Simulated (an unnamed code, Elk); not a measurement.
# Ti L2,3-edge absorption of Ti2O

```
Ti O
1.0
     2.91940    0.00000    0.00000
    -1.45970    2.52827    0.00000
     0.00000    0.00000    4.71300
Ti O
2 1
Direct
  0.66667 0.33333 0.27874
  0.33333 0.66667 0.72126
  0.00000 0.00000 0.00000
```

Atom numbers follow the list: Ti1, Ti2, O3.

The cell comes from COD entry 1532773, which wasn't checked; take it as a given geometry.

Theory: DFT, PBE, all-electron APW+lo, Dirac cores, scalar-relativistic bands with second-variational spin-orbit coupling (Elk 11.2.3 with local patches).

Sampling and basis: a Γ-centred 11×11×6 k mesh, Fermi–Dirac smearing of 0.272 eV, R·Kmax = 8 on the mean sphere radius, lmax = 10, no spin polarisation; the unnamed code's LAPW agrees with Elk's plain run of this crystal in finding no gap (where the two part, Elk's levels and gaps are left out); second-variational spin–orbit splittings of p shells run somewhat low.

The Ti 2p shell is put among the bands by a local orbital, and Im ε is summed over dipole transitions between independent particles: no core hole and no many-body shifts, Lorentzian width 0.27 eV, then smoothed by a Gaussian of σ = 0.45 eV. The mean is that of the xx, yy and zz components. Energies count from the threshold (the core level to the lowest empty state), 437 eV on the Kohn–Sham scale; measured edges lie higher. Transitions from the deeper spin–orbit partner start 5.7 eV higher, and overlap the range shown. Heights depend on the basis, and the smearing of the occupations adds weight just under the threshold. Peak positions grow less certain, by 1 to 2 eV, past some 12 eV over an onset, and fine ripples come from the finite k mesh.

Problem. Where do the distinct peaks (prominence of 5 units or more within the range shown) of the orientation-averaged spectrum lie (height, with the largest as 100)?

Solution. 2.8 eV (100), 8.5 eV (56).

Problem. Tabulate the spectrum, scaled to 100 at the maximum of the mean.

Solution. 
```tsv
E − threshold (eV)	mean	E ∥ x	E ∥ y	E ∥ z
-1.4	4	4	4	4
-0.9	7	7	7	7
-0.3	13	13	13	13
0.2	27	27	27	28
0.8	50	49	49	53
1.3	72	71	71	73
1.9	84	86	86	81
2.4	94	97	97	90
3.0	100	99	99	101
3.5	84	82	82	89
4.1	57	55	55	60
4.6	34	33	33	36
5.2	24	23	23	25
5.7	24	24	24	24
6.3	32	32	32	33
6.8	43	43	43	43
7.4	51	52	52	48
7.9	54	56	56	50
8.5	56	57	57	54
9.0	51	51	51	53
9.6	40	39	39	42
10.1	28	27	27	30
10.7	21	21	21	22
11.2	20	20	20	20
11.8	21	21	21	20
12.3	20	21	21	20
12.9	19	19	19	18
13.4	18	18	18	17
14.0	17	17	17	17
14.5	16	16	16	16
15.1	14	14	14	14
15.6	13	13	13	13
16.2	13	13	13	12
16.7	13	14	14	12
17.3	15	15	15	14
17.8	16	16	16	15
```

Wall-clock with 3 atoms in the input: unnamed code, 51 s, on one thread of Arm Neoverse N1 (where recorded). Time covers all that its run computed. Some hosts were shared, and the unnamed code was a development build.
